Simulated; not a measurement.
LaNiO₃, space group Pm-3m, a projected density of states

Computed with an electronic-structure code through its Python package.

Interactive session:
```pycon
>>> import warnings
>>> import dft as az
>>> import numpy as np
>>> MESH = (6, 6, 6)
>>> EXTRA_BANDS = 16
>>> warnings.simplefilter("ignore", az.DeckWarning)
>>> lattice = az.Lattice.of(
...     (3.856999, 0.0, 0.0),
...     (0.0, 3.856999, 0.0),
...     (0.0, 0.0, 3.856999),
... )
>>> sites = [
...     ("La", (0.5, 0.5, 0.5)),
...     ("Ni", (0.0, 0.0, 0.0)),
...     ("O", (0.5, 0.0, 0.0)),
...     ("O", (0.0, 0.5, 0.0)),
...     ("O", (0.0, 0.0, 0.5)),
... ]
>>> structure = az.Crystal(lattice=lattice)
>>> for symbol, position in sites:
...     structure = structure.atom(symbol, position)
...
>>> structure = structure.moments(Ni=2.0)
>>> job = (
...     structure.calculation()
...     .occupations(az.OccupationsMethod.COLD)
...     .kpoints(*MESH)
...     .basis(31 * az.Ry)
...     .hubbard("Ni", "d", u_eff=4.0)
...     .spin(az.SpinTreatment.COLLINEAR)
...     .functional(az.Functional.LDA)
...     .scf(extra_bands=EXTRA_BANDS)
...     .density_of_states(projected=True, energy_step=0.1)
... )
>>> planned = job.session().plan(threads=1)
>>> facts = planned.describe()
>>> print("plan:", facts["n_bands"], "bands,", len(facts["kpoints_frac"]), "k-points, plane waves", facts["n_pw_range"], "grid", facts["fft_dense"])
plan: 40 bands, 20 k-points, plane waves [1088, 1146] grid [27, 27, 27]
>>> out = planned.execute()

>>> report = out.report
>>> type(out).__name__, type(report).__name__
('RunOutcome', 'dict')
>>> out.unlabelled_reasons
['no_forces']
>>> dos = out.density_of_states()
>>> energy = np.asarray(dos.energies_ev) - dos.fermi_ev
>>> curves = {}
>>> for site in out.projected_density_of_states().sites:
...     for shell in site.shells:
...         weight = sum(np.sum(curve.g_bin_mean_per_ev, axis=0) for curve in shell.curves)
...         name = f"{site.species} {shell.label}"
...         curves[name] = curves.get(name, 0) + weight
...
>>> print("E-EF   " + " ".join(f"{name:>8s}" for name in curves))
E-EF      La 5S    La 6S    La 5P    La 5D    La 4F    Ni 3S    Ni 4S    Ni 3P    Ni 3D     O 2S     O 2P
>>> for e in np.arange(-10, 6 + 0.1, 0.5):
...     print(f"{e:5.1f}  " + " ".join(f"{np.interp(e, energy, g):8.3f}" for g in curves.values()))
...
-10.0     0.000    0.000    0.000    0.000    0.000    0.000    0.000    0.000    0.000    0.000    0.000
 -9.5     0.000    0.000    0.000    0.000    0.000    0.000    0.000    0.000    0.000    0.000    0.000
 -9.0     0.000    0.000    0.000    0.000    0.000    0.000    0.000    0.000    0.000    0.000    0.000
 -8.5     0.000    0.000    0.000    0.000    0.000    0.000    0.000    0.000    0.000    0.000    0.000
 -8.0     0.000    0.000    0.000    0.000    0.000    0.000    0.000    0.000    0.000    0.000    0.000
 -7.5     0.000    0.000    0.000    0.000    0.000    0.000    0.000    0.000    0.000    0.000    0.000
 -7.0     0.000    0.000    0.000    0.000    0.000    0.000    0.000    0.000    0.000    0.000    0.000
 -6.5     0.000    0.001    0.000    0.028    0.008    0.002    0.120    0.000    0.357    0.014    0.679
 -6.0     0.000    0.007    0.004    0.042    0.009    0.002    0.102    0.002    1.325    0.037    1.293
 -5.5     0.008    0.047    0.011    0.115    0.010    0.001    0.059    0.003    0.903    0.029    1.258
 -5.0     0.010    0.048    0.141    0.295    0.019    0.001    0.034    0.006    3.935    0.044    2.734
 -4.5     0.004    0.009    0.143    0.481    0.027    0.000    0.025    0.009    4.026    0.019    3.501
 -4.0     0.000    0.000    0.009    0.089    0.019    0.000    0.013    0.005    1.636    0.008    1.270
 -3.5     0.001    0.001    0.001    0.015    0.014    0.000    0.005    0.004    0.853    0.004    0.761
 -3.0     0.000    0.000    0.000    0.002    0.000    0.000    0.000    0.000    0.083    0.007    0.004
 -2.5     0.004    0.037    0.010    0.211    0.014    0.000    0.001    0.001    0.363    0.056    1.135
 -2.0     0.011    0.113    0.050    0.425    0.069    0.000    0.008    0.001    1.015    0.079    3.482
 -1.5     0.008    0.064    0.077    0.536    0.135    0.001    0.074    0.002    2.100    0.120    6.543
 -1.0     0.002    0.012    0.065    0.431    0.134    0.000    0.011    0.001    2.079    0.037    5.774
 -0.5     0.000    0.000    0.006    0.025    0.026    0.000    0.002    0.001    0.170    0.011    1.215
  0.0     0.000    0.000    0.001    0.003    0.002    0.000    0.005    0.000    0.133    0.015    0.343
  0.5     0.000    0.000    0.001    0.002    0.004    0.000    0.006    0.001    0.180    0.018    0.405
  1.0     0.000    0.000    0.000    0.003    0.005    0.000    0.006    0.000    0.612    0.040    0.388
  1.5     0.000    0.000    0.000    0.004    0.005    0.000    0.008    0.001    0.792    0.048    0.538
  2.0     0.000    0.000    0.000    0.004    0.005    0.000    0.005    0.000    0.462    0.025    0.343
  2.5     0.000    0.000    0.000    0.003    0.018    0.000    0.009    0.000    0.422    0.025    0.202
  3.0     0.000    0.000    0.000    0.003    0.047    0.000    0.004    0.000    0.329    0.014    0.199
  3.5     0.000    0.000    0.002    0.375    0.638    0.000    0.001    0.000    0.303    0.039    0.226
  4.0     0.003    0.009    0.004    0.230   33.643    0.000    0.004    0.000    0.396    0.143    0.564
  4.5     0.000    0.000    0.000    0.109    0.280    0.000    0.000    0.000    0.000    0.005    0.038
  5.0     0.001    0.000    0.001    0.404    0.214    0.000    0.000    0.000    0.001    0.017    0.082
  5.5     0.004    0.002    0.003    1.138    0.168    0.000    0.001    0.000    0.003    0.054    0.216
  6.0     0.011    0.011    0.010    3.044    0.143    0.001    0.005    0.002    0.008    0.219    0.398
```

Notes:
- Other magnetic orders than the one started from may lie lower.
- The mesh is modest for a metal, so energies can be off by several to tens of meV an atom and pressures by half a GPa or more; differences at equal mesh fare better.
- With one magnetic atom the cell can hold only ferromagnetic order.
- This cell is a computed structure, which may not be the phase found in nature.
- Curves are summed over the cell's atoms. Only shells that the potentials hold have channels, so projections don't add up to the total, least of all where a shell is missing (p of most metals); heights and places of peaks move with the mesh.
- The density of states is complete only as far up as bands were computed.
- The script silences the warnings on its input, which a real study should read.
- The whole script took 2.5 min on 1 thread of Intel(R) Xeon(R) Platinum 8488C (Sapphire Rapids), with other jobs on the host, peak memory 0.92 GiB.

(Lines on the test bed's own set-up are left out of the output.)
